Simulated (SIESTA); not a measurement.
Crystal: FeSi2 (Linzhiite).

```
CELL_PARAMETERS angstrom
2.68400 0.00000 0.00000
0.00000 2.68400 0.00000
0.00000 0.00000 5.12800
ATOMIC_POSITIONS crystal
Fe 0.00000 0.00000 0.00000
Si 0.50000 0.50000 0.73000
Si 0.50000 0.50000 0.27000
```

| Quantity | Value |
| --- | --- |
| Program | SIESTA 5.4.2 |
| Task | single point |
| Functional | PBE |
| Potentials or basis | PseudoDojo 0.4 standard (PBE files) |
| Basis | DZP (energy shift 0.003 Ry; two zetas on semicore shells) |
| Grid cutoff | 800 Ry |
| Energy shift | 0.003 Ry |
| k mesh | 10 × 10 × 5 |
| Occupations | fermi-dirac, width 0.05 eV |
| Spin | collinear spin, ferromagnetic start |
| Starting moments | [3.0, 0.0, 0.0] μB |

On this cell: pressure 4.9 GPa; largest force 0.535 eV/Å; net moment 0.10 μB per cell; site moments Fe +0.11; Si -0.01 μB; band gap on the k mesh none (metal or under the smearing width).

The same run follows on a disturbed copy (atoms moved at random, drawn with an rms of 0.05 Å):

```
Fe Si
1.0
     2.68400    0.00000    0.00000
     0.00000    2.68400    0.00000
     0.00000    0.00000    5.12800
Fe Si
1 2
Direct
  0.98344 0.99065 0.99585
  0.51457 0.50864 0.73336
  0.48950 0.48977 0.26766
```

Task: What changes?

Result: The energy (extrapolated to zero smearing) moves by +18.8 meV/atom; pressure 6.2 GPa; largest force 1.427 eV/Å; net moment 0.11 μB per cell; site moments Fe +0.13; Si -0.01 μB; band gap on the k mesh none (metal or under the smearing width).

Forces on the atoms (eV/Å):
```
Fe   0.566  0.272  0.462
Si  -0.525 -0.317 -1.289
Si  -0.036  0.044  0.827
```

Stress tensor (GPa, compression positive):
```
6.83 0.41 2.01
0.41 7.07 1.48
2.01 1.48 4.67
```

Caveats: short orbitals over semicore shells can move pressures by several GPa; the basis of atomic orbitals isn't converged, which shifts pressures, moduli and gaps.

Of two timed runs behind this (PBE single point; inputs of 3 atoms), the shorter needed 6.2 min of wall time and the longer 7 min, on one thread of Intel Xeon 6975P-C (Granite Rapids). Launch command: `siesta < FeSi2.fdf > FeSi2.out 2>&1`. The hosts were shared with other jobs, which can slow a run.
